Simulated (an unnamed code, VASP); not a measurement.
# CuI in two plane-wave programs

One calculation is typed for both programs; each brings its own data sets. How far apart do they land? The cell is taken from a series of runs on this material, whose earlier steps may have relaxed, scaled, displaced or heated it; both programs get it as it stands.

Program: the unnamed code. Level of theory: plane waves, with VASP 6.6.1 beside it; PBEsol. Results are calculated unless marked as measured.

## 1. The structure

It takes space group F-43m (No. 216, cubic). Conventional cell: a = 6.032 Å, b = 6.032 Å, c = 6.032 Å, α = 90.00°, β = 90.00°, γ = 90.00°. Cu has 4 I at 2.61 Å nearest. Nearest to I lie 4 Cu at 2.61 Å. Farther neighbours and most contacts between anions are not listed.

## 2. The unnamed code: relaxation of cell and atoms, PBEsol

The unnamed code runs on its default PAW (the set named soft_2) files.

The relaxed volume is the usual yardstick between codes: in a stiff, nearly cubic crystal its relative difference is about their pressure difference at one cell divided by the bulk modulus.

input.yaml

```yaml
crystal:
  lattice:
    - [0.0, 3.016, 3.016]
    - [3.016, 0.0, 3.016]
    - [3.016, 3.016, 0.0]
  atoms:
    - { symbol: Cu, position: [0.25, 0.25, 0.25] }
    - { symbol: I, position: [0.0, 0.0, 0.0] }
kpoints:
  mp_grid: { grid: [8, 8, 8] }
hamiltonian:
  xc: pbesol
scf:
  occupations: { method: gaussian, width: 0.02 }
output:
  forces: true
  stress: true
  eigenvalues: true
basis:
  ecutwfc: 420.0
relax:
  adjacent_minimum: "off"
  f_tol: 0.005
  max_steps: 60
  cell: { stress_tol: 0.03 }
```

The run is started by

```bash
> dft run input.yaml --threads 4 --pin off --max-ram 8192MiB --backend cpu --events-out ev --progress --plain --runs-dir out
```

Numbers of over 12 decimals in the logs are rounded to 6 here.

What it wrote:

```text
Engine: dft, aarch64-unknown-linux-gnu
Pseudopotentials: kind: paw
Pseudopotential: Cu, paw, valence charge 19, recommended cutoff 420 eV (normal), Cu.paw
Pseudopotential: I, paw, valence charge 17, recommended cutoff 420 eV (normal), I.paw
Functional definition: PBEsol
  exchange = pbesol_x
  correlation = pbesol_c
Crystal: 2 atoms, lattice volume = 54.869 Å³
Basis set: ecut = 420 eV, 1067 PW (Γ), exchange–correlation on 60×60×60 points (8 copies of the dense FFT grid, shifted against one another)
Bands: 22, of which v1, the nominal top of the filled ones, is band 18 counted from 1 (17 counted from 0)
Symmetry: 24 space group operations
Space group: F-43m (ITA 216), of the structure as read, at distance tolerance 3.8e-5 Å
k-points: 29 of 512 (time reversal used)
Non-local potential: Cu, projectors of the file, l = 0: 3, l = 1: 2, l = 2: 3, l = 3: 1
Non-local potential: I, projectors of the file, l = 0: 2, l = 1: 2, l = 2: 2, l = 3: 2
PAW form: soft (Blöchl's): semilocal exchange-correlation on the pseudo side does not see the compensation charge
PAW frozen core: Cu, regenerated for the run's functional, and the local potential with it (the file was generated under x = pbe(κ = 0.804, μ = 0.219515), c = pbe(β = 0.066725))
PAW frozen core: I, regenerated for the run's functional, and the local potential with it (the file was generated under x = pbe(κ = 0.804, μ = 0.219515), c = pbe(β = 0.066725))
PAW one-centre angular grid: Cu, 590 points (default); XC on 64 Gauss nodes
PAW one-centre angular grid: I, 590 points (default); XC on 64 Gauss nodes
Initial density: superposition of atomic densities (neutral atoms: chi_scale 0, normalization atom), corrected by the library's trained network
Initial wavefunctions: pseudopotential atomic-orbital guess
Functional: x = pbesol(κ = 0.804, μ = 0.123457), c = pbesol(β = 0.046)
SCF iter   1: F=—  HF=-14021.278304 eV  |F-HF|=—  |Δ(HF+E_count)|=         —  Δρ=8.04e-3  dr2=2.08e-2  ethr=1.77e-3  ⟨swp⟩=6.6  Hψ=3190  notcnv=0
preconditioner: auto → none  [insulator: Δε(μ)=0.967 eV  Ē_g=8.923 eV  σ=0.020 eV  W_gap=1.00  n_scr=14 (ndim 8)  ℏωp=21.3 eV  f_vac=0.177  D(μ)=0.00/eV (n_scr^D=0)  ε∞_Penn≈6.7]
SCF iter   2: F=—  HF=-14021.282209 eV  |F-HF|=—  |Δ(HF+E_count)|=   3.90e-3  Δρ=1.03e-2  dr2=3.78e-2  ethr=5.77e-5  ⟨swp⟩=2.6  Hψ=1527  notcnv=0
SCF iter   3: F=—  HF=-14021.272888 eV  |F-HF|=—  |Δ(HF+E_count)|=   9.32e-3  Δρ=1.77e-3  dr2=9.53e-4  ethr=5.77e-5  ⟨swp⟩=2.5  Hψ=1241  notcnv=0
SCF iter   4: F=—  HF=-14021.272817 eV  |F-HF|=—  |Δ(HF+E_count)|=   7.05e-5  Δρ=3.87e-4  dr2=4.23e-5  ethr=2.65e-6  ⟨swp⟩=2.0  Hψ=983  notcnv=0
SCF iter   5: F=—  HF=-14021.272840 eV  |F-HF|=—  |Δ(HF+E_count)|=   2.34e-5  Δρ=3.20e-5  dr2=3.29e-7  ethr=1.17e-7  ⟨swp⟩=2.0  Hψ=853  notcnv=0
SCF iter   6: F=-14021.272840 eV  HF=-14021.272840 eV  |F-HF|=1.73e-8  |Δ(HF+E_count)|=   1.57e-7  Δρ=7.45e-6  dr2=3.36e-8  ethr=2.78e-10  ⟨swp⟩=7.0  Hψ=3132  notcnv=0
SCF 1 converged in 6 iterations: F = -14021.272840 eV  dr2 = 3.36e-8
  greatest PAW one-centre occupation: 1.000 electrons in one spin orbital (limit 2), on the Cu atom at site 0 (counted from 0), in its partial waves of l = 0
relax step   1: F+E_penalty+E_count = -14021.27284032 eV  Δ(F+E_penalty+E_count) = +0.000e0 eV  max|allowed force component| = 6.014e-17 eV/Å  Δτ_max = 0.0000 Å  P = -2.030 GPa  Ω = 54.869 Å³  (6 SCF iters, dr2 threshold 1.00e-7 eV, accepted)
[...]
relax step   2: F+E_penalty+E_count = -14021.29016705 eV  Δ(F+E_penalty+E_count) = -1.733e-2 eV  max|allowed force component| = 2.570e-17 eV/Å  Δτ_max = 0.0000 Å  P = -0.032 GPa  Ω = 52.407 Å³  energy of the carried Pulay correction = +7.218e-4 eV  (6 SCF iters, dr2 threshold 2.00e-7 eV, accepted)
[...]
relax step   3: F+E_penalty+E_count = -14021.29018197 eV  Δ(F+E_penalty+E_count) = -1.492e-5 eV  max|allowed force component| = 2.304e-17 eV/Å  Δτ_max = 0.0000 Å  P = +0.003 GPa  Ω = 52.369 Å³  energy of the carried Pulay correction = +7.332e-4 eV  (5 SCF iters, dr2 threshold 2.63e-9 eV, accepted)
[...]
relax step   4: F+E_penalty+E_count = -14021.28940276 eV  Δ(F+E_penalty+E_count) = +7.792e-4 eV  max|allowed force component| = 1.917e-17 eV/Å  Δτ_max = 0.0000 Å  P = +0.010 GPa  Ω = 52.369 Å³  stress off target by 9.51e-3 GPa  SCF on the basis re-selected at this cell (its energy is not comparable with the rows above)  (7 SCF iters)
basis re-selected at this cell: Δ(F+E_penalty+E_count) = +7.792e-4 eV, ΔP = +0.006 GPa vs the last step (what re-selecting the basis moved, of the pressure what is left beyond the Pulay correction that the steps carried, after the strain that the cell walked since its last selection, with what the two solves' SCF thresholds leave and, on support functions, any second-order correction that the steps lacked; it is no m [...]
SCF converged after 7 iterations
Free energy (F): -14021.289403 eV
Harris-Foulkes:  -14021.289403 eV  (|F-HF|=3.64e-12)
Internal energy: -14021.289403 eV  (E = F + TS)
E sigma→0 (E₀):  -14021.289403 eV
Fermi energy:    9.517918 eV
--- Per-component energies (eV) ---
  E_band       = -845.931079
  E_kinetic    = 490.745956
  E_local      = -7474.549532  (includes V_loc(G=0)·N_el)
  E_nonlocal   = 316.334302
  E_hartree    = 3475.842190
  E_xc         = -214.310897
  E_vxc        = -241.428602  (∫ρ·V_xc dr)
  E_paw        = -6375.093915  (= ΣΔE_a)
  E_vpaw       = -888.717965  (= ΣTr[D̂ρ^β])
  E_aug_tail   = 0.000393  (compensation charges beyond the density's cutoff)
  E_ewald      = -4240.876244
  E_core_change = 0.618344  (= ΣΔE_core)
  E_smearing   = -0.000000  (= −TS)
  E_closure    = 0.000000  (closes the sum)
  Σ components = -14021.289403   (vs F -14021.289403, Δ=0.00e0)
--- Forces (eV/Å), atoms counted from 1 ---
  atom   1  Cu    -0.00000000    -0.00000000     0.00000000
  atom   2  I      0.00000000    -0.00000000    -0.00000000
  max |Σ_I F_I| component: 5.78e-17 eV/Å
--- Stress (GPa, compression-positive) ---
        0.009506      -0.000000      -0.000000
       -0.000000       0.009506       0.000000
       -0.000000       0.000000       0.009506
  P = ⅓ Tr σ = 0.0095 GPa (0.095 kbar)
--- Band table (eV; the first three rows and the last of 29) ---
  k-point 0: bands = [... 14 lower, 6.7894, 8.9312, 8.9312, 8.9312, 10.1043, 13.7008, 13.7008, 13.7008]
  k-point 1: bands = [... 14 lower, 6.7820, 8.2160, 8.7949, 8.7949, 10.8325, 13.6320, 13.9402, 13.9402]
  k-point 2: bands = [... 14 lower, 6.7780, 7.4548, 8.4987, 8.4987, 11.2109, 14.2994, 14.2994, 14.4531]
  k-point 28: bands = [... 14 lower, 6.7206, 6.8820, 7.0781, 7.4551, 13.4858, 13.6288, 14.9336, 15.1892]
--- Relaxed structure (3 steps of the walk, 3 accepted, 1 SCFs on fresh bases) ---
  F+E_penalty+E_count = -14021.28940276 eV   max|allowed force component| = 1.917e-17 eV/Å   (the final SCF, on the basis selected at the relaxed cell)
  cell:  # Å, volume = 52.3693 Å³
    - [0, 2.969492, 2.969492]
    - [2.969492, 0, 2.969492]
    - [2.969492, 2.969492, 0]
  atoms:
    - { symbol: Cu, position: [0.25, 0.25, 0.25] }
    - { symbol: I, position: [0, 0, 0] }
```

Run time: 3.8 s. Hardware: 4 threads of Arm Neoverse V2, shared host; peak memory 0.39 GiB.

## 3. VASP: relaxation of cell and atoms, PBEsol

The same cell, functional, mesh and smearing now go to VASP, with its own data sets.

Lines of VASP's logs that name or quote its potential files are left out.

INCAR

```
SYSTEM = CuI
PREC = Accurate
ENCUT = 600
EDIFF = 1E-7
ISMEAR = 0
SIGMA = 0.02
LREAL = .False.
LASPH = .True.
NELM = 100
ALGO = Normal
ISIF = 3
LWAVE = .False.
LCHARG = .False.
GGA = PS
IBRION = 2
NSW = 80
EDIFFG = -0.005
```

POSCAR

```
CuI
1.0
    0.0000000000      3.0160000000      3.0160000000
    3.0160000000      0.0000000000      3.0160000000
    3.0160000000      3.0160000000      0.0000000000
Cu I
1 1
Direct
    0.2500000000      0.2500000000      0.2500000000
    0.0000000000      0.0000000000      0.0000000000
```

KPOINTS

```
Automatic mesh
0
Gamma
  8 8 8
  0 0 0
```

The projector-augmented-wave data sets are Cu and I (PBE family, release 64).

The run is started by

```bash
> mpirun -np 1 vasp_std > vasp.out
```

What it wrote:

```text
[banner, memory and clock lines left out]
POSCAR found type information on POSCAR CuI
 POSCAR found :  2 types and       2 ions
|                                                                             |
|                                                                             |
|     You enforced a specific xc type in the INCAR file but a different       |
|     [... a line on the potential file left out ...]
|     I HOPE YOU KNOW WHAT YOU ARE DOING!                                     |
|                                                                             |

 LDA part: xc-table for (Slater+PW92), standard interpolation
 POSCAR, INCAR and KPOINTS ok, starting setup
 FFT: planning ... GRIDC
 FFT: planning ... GRID_SOFT
 FFT: planning ... GRID
 WAVECAR not read
 entering main loop
N       E                     dE             d eps       ncg     rms          rms(c)
DAV:   1     0.101766970937E+03    0.10177E+03   -0.82397E+03   754   0.162E+03
DAV:   2     0.103349197428E+01   -0.10073E+03   -0.94968E+02   769   0.279E+02
DAV:   3    -0.635397329769E+01   -0.73875E+01   -0.71973E+01  1027   0.830E+01
DAV:   4    -0.660221542885E+01   -0.24824E+00   -0.24805E+00   804   0.132E+01
DAV:   5    -0.661408017857E+01   -0.11865E-01   -0.11864E-01  1153   0.348E+00    0.595E+00
DAV:   6    -0.652707548984E+01    0.87005E-01   -0.51227E+00   788   0.656E+01    0.386E+00
DAV:   7    -0.630781355571E+01    0.21926E+00   -0.11113E+00   824   0.400E+01    0.166E+00
DAV:   8    -0.631108557392E+01   -0.32720E-02   -0.87215E-02  1103   0.585E+00    0.633E-01
DAV:   9    -0.630622070478E+01    0.48649E-02   -0.19881E-02   952   0.438E+00    0.257E-01
DAV:  10    -0.630629555176E+01   -0.74847E-04   -0.75627E-04   869   0.226E-01    0.210E-01
DAV:  11    -0.630617184394E+01    0.12371E-03   -0.55124E-04  1066   0.791E-01    0.454E-02
DAV:  12    -0.630618442845E+01   -0.12585E-04   -0.14911E-04  1206   0.193E-01    0.464E-02
DAV:  13    -0.630618602074E+01   -0.15923E-05   -0.46296E-06  1141   0.313E-02    0.305E-02
DAV:  14    -0.630618669014E+01   -0.66940E-06   -0.99886E-07   842   0.934E-03    0.183E-02
DAV:  15    -0.630618535119E+01    0.13389E-05   -0.17049E-06  1054   0.439E-02    0.843E-03
DAV:  16    -0.630618496300E+01    0.38820E-06   -0.94055E-07  1156   0.252E-02    0.236E-03
DAV:  17    -0.630618492878E+01    0.34212E-07   -0.53996E-08   402   0.568E-03
   1 F= -.63061849E+01 E0= -.63061849E+01  d E =-.630618E+01
       N       E                     dE             d eps       ncg     rms          rms(c)
DAV:   1    -0.701992674470E+01   -0.71374E+00   -0.10330E+01   754   0.810E+01    0.709E+00
DAV:   2    -0.680278399619E+01    0.21714E+00   -0.99672E+00   754   0.931E+01    0.368E+00
DAV:   3    -0.633284540771E+01    0.46994E+00   -0.19383E+00   854   0.586E+01    0.868E-01
DAV:   4    -0.633224217986E+01    0.60323E-03   -0.25874E-01  1125   0.102E+01    0.862E-01
DAV:   5    -0.632160463739E+01    0.10638E-01   -0.49120E-02   988   0.682E+00    0.479E-01
DAV:   6    -0.632156938593E+01    0.35251E-04   -0.18411E-03   784   0.333E-01    0.392E-01
DAV:   7    -0.632090719203E+01    0.66219E-03   -0.14894E-03  1154   0.141E+00    0.111E-01
DAV:   8    -0.632090278225E+01    0.44098E-05   -0.56457E-04  1075   0.527E-01    0.686E-02
DAV:   9    -0.632089585648E+01    0.69258E-05   -0.11162E-05  1211   0.926E-02    0.134E-02
DAV:  10    -0.632089211790E+01    0.37386E-05   -0.25478E-05   992   0.170E-01    0.114E-02
DAV:  11    -0.632089235181E+01   -0.23392E-06   -0.32810E-06   774   0.133E-02    0.106E-02
DAV:  12    -0.632089220177E+01    0.15004E-06   -0.83245E-08   407   0.766E-03    0.797E-03
DAV:  13    -0.632089199612E+01    0.20565E-06   -0.53361E-07  1136   0.102E-02    0.296E-03
DAV:  14    -0.632089194893E+01    0.47194E-07   -0.61119E-08   397   0.812E-03
   2 F= -.63208919E+01 E0= -.63208919E+01  d E =-.147070E-01
       N       E                     dE             d eps       ncg     rms          rms(c)
DAV:   1    -0.632491958363E+01   -0.40276E-02   -0.64358E-02   754   0.665E+00    0.488E-01
DAV:   2    -0.632259432146E+01    0.23253E-02   -0.40057E-02   777   0.677E+00    0.207E-01
DAV:   3    -0.632113565621E+01    0.14587E-02   -0.81641E-03   759   0.319E+00    0.859E-02
DAV:   4    -0.632100855150E+01    0.12710E-03   -0.44853E-04   859   0.203E-01    0.308E-02
DAV:   5    -0.632100119470E+01    0.73568E-05   -0.17215E-05  1055   0.110E-01    0.266E-02
DAV:   6    -0.632099741333E+01    0.37814E-05   -0.42291E-06  1166   0.293E-02    0.103E-02
DAV:   7    -0.632099664205E+01    0.77127E-06   -0.13576E-06  1171   0.413E-02    0.189E-03
DAV:   8    -0.632099672798E+01   -0.85931E-07   -0.46625E-07   868   0.503E-03
   3 F= -.63209967E+01 E0= -.63209967E+01  d E =-.148118E-01
[... lines that VASP prints between these steps are left out, but for these:]
 reached required accuracy - stopping structural energy minimisation
```

Hardware: 1 MPI rank of an x86-64 processor (model not recorded), shared host.

(Continued in part 2 of 2.)

[Lines on the potential files, build, host, timing and source positions are cut from VASP's logs without a mark.]

[Logs are printed without paths, hosts, clocks, repeated set-up lines and the standing remarks that a program may print on its own settings, such as how far it seeks lower states.]

[Hosts, paths, dates, database ids (printed as entryN), source tags and the programs' standing remarks are cut or masked in the printed files.]

[VASP runs that did not converge can be left out without a line of their own.]
